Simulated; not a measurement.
## Two structures of TlCl under several functionals

Plane-wave DFT with scalar-relativistic PAW potentials (420 eV, r2SCAN 500 eV). Each structure was relaxed within its symmetry at each level.
A. Pm-3m, 2 atoms in the computed cell, a = 3.918 Å; sites (symmetry × multiplicity) Tl m-3m × 1, Cl m-3m × 1
B. Fm-3m, 2 atoms in the computed cell, a = 6.464 Å; sites (symmetry × multiplicity) Tl m-3m × 4, Cl m-3m × 4
(cells at PBE+D3(BJ))

Question: Does the choice of functional change which is lower?

Answer:
```tsv
level	E(B) − E(A) (meV/atom)	V(A) (Å³/atom)	V(B) (Å³/atom)
PBE+D3(BJ)	-15.0	30.06	33.76
PBEsol	-0.8	26.78	31.69
r2SCAN	5.6	28.25	33.22
PBE	-47	29.60	34.79
```

The order changes with the functional, so these levels can't settle it. Functionals that bind more strongly (LDA, PBEsol, a dispersion term) tend to favour the denser structure.

Spin–orbit coupling is left out, which can shift energies with elements as heavy as these. An atom lies near a switch of its D3 coefficient C6 between reference coordination numbers, so the dispersion energy changes steeply there and can make or shift the minimum. For Tl, Pb and Bi spin-orbit coupling shifts energies too.

Cost: 8 timed runs behind this (inputs of 2 atoms) took 1.3 to 15 s of wall time each (median 5.9 s), on 1 to 4 threads of various AMD EPYC, Arm Neoverse and Intel Xeon processors (where recorded). Some hosts were shared, so the times are rough. The program was a development build.
